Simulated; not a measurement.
Ideal shear of a crystal plane in Al2O3

Method: DFT LDA, scalar-relativistic, plane waves, PAW. Settings: plane waves to 420 eV, k-mesh 5×5×3 (Γ-centred), Gaussian smearing 0.05 eV. No spin polarisation. Energies are free energies at this smearing, counted from the undisturbed cell; pressure is positive in compression.

Reference structure (relaxed at this level; this form isn't the usual structure):

```yaml
crystal:
  lattice:
    - [0.00000, 5.46787, 0.00000]
    - [-4.81718, 2.73394, 0.00000]
    - [0.00000, 0.00000, 9.77858]
  atoms:
    - { symbol: Al, position: [0.67106, 0.33537, 0.08613] }
    - { symbol: Al, position: [0.67106, 0.33537, 0.58613] }
    - { symbol: Al, position: [0.00643, 0.66463, 0.08613] }
    - { symbol: Al, position: [0.00643, 0.66463, 0.58613] }
    - { symbol: Al, position: [0.99357, 0.33537, 0.83613] }
    - { symbol: Al, position: [0.99357, 0.33537, 0.33613] }
    - { symbol: Al, position: [0.32894, 0.66463, 0.83613] }
    - { symbol: Al, position: [0.32894, 0.66463, 0.33613] }
    - { symbol: O, position: [0.21932, 0.00000, 0.86676] }
    - { symbol: O, position: [0.21932, 0.00000, 0.36676] }
    - { symbol: O, position: [0.65931, 0.44211, 0.91392] }
    - { symbol: O, position: [0.65931, 0.44211, 0.41392] }
    - { symbol: O, position: [0.10141, 0.55789, 0.91392] }
    - { symbol: O, position: [0.10141, 0.55789, 0.41392] }
    - { symbol: O, position: [0.89859, 0.44211, 0.66392] }
    - { symbol: O, position: [0.89859, 0.44211, 0.16392] }
    - { symbol: O, position: [0.34069, 0.55789, 0.66392] }
    - { symbol: O, position: [0.34069, 0.55789, 0.16392] }
    - { symbol: O, position: [0.78068, 0.00000, 0.11676] }
    - { symbol: O, position: [0.78068, 0.00000, 0.61676] }
```

The cut lies on the cell's a–b face, a (0 0 1) plane (indices in the standard cell, whose axes needn't be the Cartesian ones shown) of area 26.34 Å², between layers 1.68 Å apart. Vector c is tilted by f times 1·a + 0·b (length 5.468 Å) with the atoms' Cartesian places fixed: one unrelaxed fault a cell. The traction is dγ/du, the slope of γ against the slip u in Å.

| f | γ (mJ/m²) | traction (GPa) |
| --- | --- | --- |
| 0.0000 | 0 | 0.0 |
| 0.1000 | 398 | 14.4 |
| 0.2000 | 1472 | 22.0 |
| 0.3000 | 2328 | 5.7 |
| 0.4000 | 2050 | -13.4 |
| 0.5000 | 1268 | -11.6 |
| 0.6000 | 1002 | 2.0 |
| 0.7000 | 1286 | 4.9 |
| 0.8000 | 1180 | -10.0 |
| 0.9000 | 413 | -14.0 |

Q: Read off the first barrier and the stress needed to climb it, and compare with Frenkel's sinusoid.

A: The traction changes sign between f = 0.300 and 0.400, so by linear interpolation the first maximum lies at f = 0.330, a slip of 1.80 Å, with γ ≈ 2361 mJ/m², which stands in for the unstable fault energy γ_us, and the steepest sampled slope before it is 22.0 GPa. A sinusoid γ = γ_us sin²(πu/λ) with its maximum there has λ = 3.61 Å and a largest slope πγ_us/λ = 20.6 GPa (1 mJ/m² per Å = 0.01 GPa).

Q: Is there a metastable fault on this line?

A: The samples dip to a local minimum of 1002 mJ/m² at f = 0.600. If it survives relaxation and slip across the line, it is a planar fault that lets a dislocation split into partials, more widely the lower its energy (an antiphase boundary, where the slip puts unlike atoms in each other's places).

The cut is rigid; relaxing the faces lowers these energies and usually the stresses.

Cost: 10 runs of about 9.2 core-minutes in all, on Intel Xeon Processor @ 2.50GHz (Skylake/Cascade Lake) (shared hosts).